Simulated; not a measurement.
**PbO (Litharge): the effect of functional**

Crystal: PbO (Litharge).

```xyz
4
Lattice="4.0164 0.0000 0.0000 0.0000 4.0164 0.0000 0.0000 0.0000 5.0432" Properties=species:S:1:pos:R:3 pbc="T T T"
Pb    2.0082    0.0000    3.8328
Pb    0.0000    2.0082    1.2104
O     2.0082    2.0082    0.0000
O     0.0000    0.0000    0.0000
```

The cell isn't the ideal one: volume scaled by 1.02.

Alike in all runs:

- Program: an electronic-structure code
- Task: single point
- Potentials or basis: all-electron LAPW, scalar-relativistic
- Basis error allowed: 0.002 eV/atom
- k mesh: 7 × 7 × 6
- Occupations: fermi-dirac, width 0.05 eV
- Spin: no spin polarisation

Question: One run gave: gap on the mesh 1.41 eV; pressure -5.0 GPa; largest force 0.84 eV/Å. Which functional did it use?
A. r2SCAN
B. LDA
C. PBEsol

Answer: B.

| functional | cutoff | gap on the mesh (eV) | pressure (GPa) | largest force (eV/Å) |
| --- | --- | --- | --- | --- |
| LDA | 289 eV (chosen from the basis error) | 1.41 | -5.0 | 0.84 |
| PBEsol | 289 eV (chosen from the basis error) | 1.39 | -2.4 | 0.57 |
| r2SCAN | 290 eV (chosen from the basis error) | 1.74 | -1.9 | 0.65 |

Caveats: spin-orbit coupling is left out, which as a rule narrows the gap of such compounds by several tenths of an eV; an odd mesh through Γ misses points on the zone boundary, where band edges often lie.

Wall times with 4 atoms in the input: LDA single point, 31 s on 2 threads of Arm Neoverse V2; PBEsol single point, 34 s on 2 threads of Arm Neoverse V1; r2SCAN single point, 36 s on 2 threads of Arm Neoverse V2. This isn't a like-for-like benchmark. The hosts were shared with other jobs. The program was a development build.
